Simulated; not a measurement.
## CaC2: convergence with scf exx energy threshold

Input of the first run (scf exx energy threshold 0.01); the others differ in this setting and in those tied to it:

The input input.yaml:

```yaml
crystal:
  lattice:
    - [-1.894876555, 2.44326123, 2.68013118]
    - [1.894876555, -2.44326123, 2.68013118]
    - [1.894876555, 2.44326123, -2.68013118]
  atoms:
    - { symbol: Ca, position: [0.0, 0.0, 0.0] }
    - { symbol: C, position: [0.62876093, 0.5, 0.12876093] }
    - { symbol: C, position: [0.37123907, 0.5, 0.87123907] }
hamiltonian:
  xc: pbe0
  pseudopotentials: { kind: paw }
kpoints:
  mp_grid: { grid: [5, 5, 5] }
scf:
  occupations: { method: gaussian, width: 0.05 }
  exx: { energy_threshold: 0.01 }
output:
  forces: true
  stress: true
  eigenvalues: true
```

Potentials or basis: built-in PAW.

Launch:

```console
$ dft run input.yaml --threads 2 --pin off --max-ram 5632MiB --backend cpu --events-out ev --progress --plain --runs-dir out
```

The cell comes from a database or a generator and needn't be the stable form of this composition.

Hardware: 2 threads of Arm Neoverse V2, with other jobs on the host.

| scf exx energy threshold | energy less the tightest run, at zero smearing (meV/atom) | SCF cycles | CPU time (s) | peak memory (GiB) |
| --- | --- | --- | --- | --- |
| 0.01 | 0.00 | 13 | 27 | 0.91 |
| 0.001 | 0.00 | 13 | 27 | 0.91 |
| 0.0001 | 0.00 | 14 | 27 | 0.91 |
| 1e-05 | 0.00 | 14 | 27 | 0.92 |
| 1e-06 | 0.00 | 14 | 27 | 0.91 |
| 1e-07 | 0.00 | 16 | 30 | 0.92 |

Against the tightest run, the energy stays within 1 meV/atom from 0.01 on. The tightest run that finished is the yardstick and may itself not be fully converged.

Caveat, for the tightest run too: odd divisions of the mesh miss points on the zone boundary, where band edges often lie, so the gap on the mesh can be too wide; forces of over 1 eV/Å show positions far from the minimum, so gaps and moduli don't describe the material at rest.
